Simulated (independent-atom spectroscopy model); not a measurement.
# Simulated characterisation of Li₂CaSiO₄

Density 2.936 g/cm³ (from a cell in the Crystallography Open Database); formula mass 146 g/mol; mass fractions Li 9.5 %, Ca 27.4 %, Si 19.2 %, O 43.8 %.

**Electron-excited X-ray lines.** Line intensities are computed for a thin foil, without absorption or detector efficiency. Only a fixed set of main lines is modelled (Kα, Kβ; from Sc Lℓ, Lη, Lα, Lβ1-4,6,15, Lγ1-3; from Gd Mα and Mβ, which are rough), and Siegbahn partners within 80 eV are merged at their weighted mean. Lines under 0.5 % are left out.

Conditions: 60 keV beam, spectrum up to 20 keV.

```tsv
energy (keV)	assignment	relative intensity
0.525	O Kα1,2	100.0
1.740	Si Kα1,2	38.9
1.836	Si Kβ1,3	1.1
3.690	Ca Kα1,2	41.7
4.013	Ca Kβ1,3	5.2
```

**Photoelectron survey.** Simulated survey. Each area is atoms × Dirac-Hartree-Slater cross section × dipole angular factor (unpolarised light) × TPP-2M mean free path, with flat transmission and tabulated elemental binding energies, so there are no chemical shifts. The TPP-2M gap parameter is set to 0, which shortens the paths if the solid is an insulator. At this photon energy non-dipole terms are ignored and TPP-2M is extrapolated. Listed are full shells bound by more than 14 eV, with kinetic energy above 150 eV and area above 1 % of the strongest (a doublet is listed only if both partners pass the cuts on binding and kinetic energy, and then whole if its stronger partner passes 1 %); Auger lines and the 2s levels of N, O and F are left out, and shallow levels are bands in real solids.

Conditions: photon energy 2984.3 eV, 54.7° between source and analyser.

```csv
binding energy (eV),assignment,relative intensity
25.4,Ca 3p,4.2
44.3,Ca 3s,5.2
99.2,Si 2p3/2,3.4
99.8,Si 2p1/2,1.8
149.7,Si 2s,11.8
346.2,Ca 2p3/2,23.5
349.7,Ca 2p1/2,12.2
438.4,Ca 2s,35.3
532.0,O 1s,93.9
1839.0,Si 1s,100.0
```

**X-ray fluorescence.** Simulated primary fluorescence of a thick homogeneous sample (Sherman equation, xraylib cascade cross sections); no secondary enhancement or detector response. Only a fixed set of main lines is modelled (Kα, Kβ; from Sc Lℓ, Lη, Lα, Lβ1-4,6,15, Lγ1-3; from Gd Mα and Mβ, which are rough), and Siegbahn partners within 80 eV are merged at their weighted mean. Lines under 1 keV or 0.3 % are left out.

Conditions: 12 keV photons, incidence 60°, take-off 40° from the surface.

```
energy (keV)  assignment  relative intensity  depth (μm)
       1.740    Si Kα1,2                 2.1         2.6
       3.690    Ca Kα1,2               100.0          10
       4.013    Ca Kβ1,3                15.5          12
```

The depth is the 1/e sampling depth of each line in this geometry.

**Core-loss edges.** Simulated for a thin specimen: atoms × partial cross section (first Born approximation, Dirac-Hartree-Slater continuum), single scattering, no white lines or giant resonances. Listed are K, p, d and f edges from 35 to 3200 eV; where a pair is split by more than 0.35 of the window only the lower edge is given, and overlap of windows is ignored.

Conditions: 80 keV beam, collection semi-angle 50 mrad, window 100 eV.

```
edge (eV)  assignment  relative intensity  cross section (b)
       55        Li K               100.0             131000
       99     Si L2,3                63.3             166000
      346     Ca L2,3                 9.5              24900
      532         O K                 4.9               3210
     1839        Si K               0.068                177
```
